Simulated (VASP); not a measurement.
Something may be wrong with this VASP 6.6.1 calculation of TaF3.

INCAR

```
ALGO = Normal
EDIFF = 1E-6
EDIFFG = -0.01
ENCUT = 600
GGA = PS
IBRION = 2
ISIF = 3
ISMEAR = -1
LASPH = T
LCHARG = F
LREAL = F
LWAVE = F
NELM = 79
NSW = 1
PREC = Accurate
PSTRESS = 0
SIGMA = 0.05
```

Contents of KPOINTS:

```
k-points
0
Gamma
  5 5 5
```

POSCAR

```
TaF3
1.0
    3.9012000000      0.0000000000      0.0000000000
    0.0000000000      3.9012000000      0.0000000000
    0.0000000000      0.0000000000      3.9012000000
Ta F
1 3
Direct
    0.0000000000      0.0000000000      0.0000000000
    0.0000000000      0.0000000000      0.5000000000
    0.0000000000      0.5000000000      0.0000000000
    0.5000000000      0.0000000000      0.0000000000
```

Potentials or basis: VASP PAW PBE potentials, release 64 (Ta_pv, F).

Launch:

```console
$ cat potpaw_PBE.64/Ta_pv/POTCAR potpaw_PBE.64/F/POTCAR > POTCAR
$ mpirun -np 1 vasp_std > vasp.out
```

OUTCAR:

```text
EDIFF = 1E-6
   EDIFFG = -0.01
   ENCUT = 600
   GGA = PS
   IBRION = 2
   ISIF = 3
   ISMEAR = -1
   LASPH = T
   LREAL = F
   NELM = 79
   NSW = 1
   PREC = Accurate
   PSTRESS = 0

 ion  position               nearest neighbor table
   1  0.000  0.000  0.000-   2 1.95   3 1.95   4 1.95   2 1.95   3 1.95   4 1.95
[... 417 lines left out ...]
  FORCE on cell =-STRESS in cart. coord.  units (eV):
  Direction    XX          YY          ZZ          XY          YZ          ZX
  --------------------------------------------------------------------------------------
  -------------------------------------------------------------------------------------
  Total        7.7558489      7.7558489      7.7558489     -0.0000000     -0.0000000      0.0000000
  in kB      209.2884567    209.2884567    209.2884567     -0.0000000     -0.0000000      0.0000000
  external PRESSURE =     209.2884567 kB  Pullay stress =       0.0000000 kB

 VOLUME and BASIS-vectors are now :
 -----------------------------------------------------------------------------
  energy-cutoff  :      600.00
  volume of cell :       59.37
      direct lattice vectors                 reciprocal lattice vectors
     3.901200000  0.000000000  0.000000000     0.256331385  0.000000000  0.000000000
     0.000000000  3.901200000  0.000000000     0.000000000  0.256331385  0.000000000
     0.000000000  0.000000000  3.901200000     0.000000000  0.000000000  0.256331385

 POSITION                                       TOTAL-FORCE (eV/Angst)
 -----------------------------------------------------------------------------------
      0.00000      0.00000      0.00000         0.000000      0.000000      0.000000
      0.00000      0.00000      1.95060         0.000000      0.000000      0.000000
      0.00000      1.95060      0.00000         0.000000      0.000000      0.000000
      1.95060      0.00000      0.00000         0.000000      0.000000      0.000000
 -----------------------------------------------------------------------------------
    total drift:                                0.000000      0.000000     -0.000000

  FREE ENERGIE OF THE ION-ELECTRON SYSTEM (eV)
  ---------------------------------------------------
  free  energy   TOTEN  =       -27.4230956697 eV

  energy  without entropy=      -27.4005266450  energy(sigma->0) =      -27.41181116
```

On the terminal:

```text
POSCAR found type information on POSCAR TaF
[... 18 lines left out ...]
 trial: gam= 0.00000 g(F)=  0.000E+00 g(S)=  0.218E+01 ort = 0.000E+00 (trialstep = 0.100E+01)
 search vector abs. value=  0.218E+01
```

Question: How did it end, and where is the flaw?

Answer: The calculation stopped without meeting its thresholds. The input holds a flaw that was put in on purpose: too few ionic steps (NSW = 1).

Of two timed runs behind this (inputs of 4 atoms; 1 unconverged or failed), the shorter lasted 10 s of wall time and the longer 30 s, on one MPI rank of Intel Xeon Platinum 8488C (Sapphire Rapids). The hosts were shared, so the times are rough.
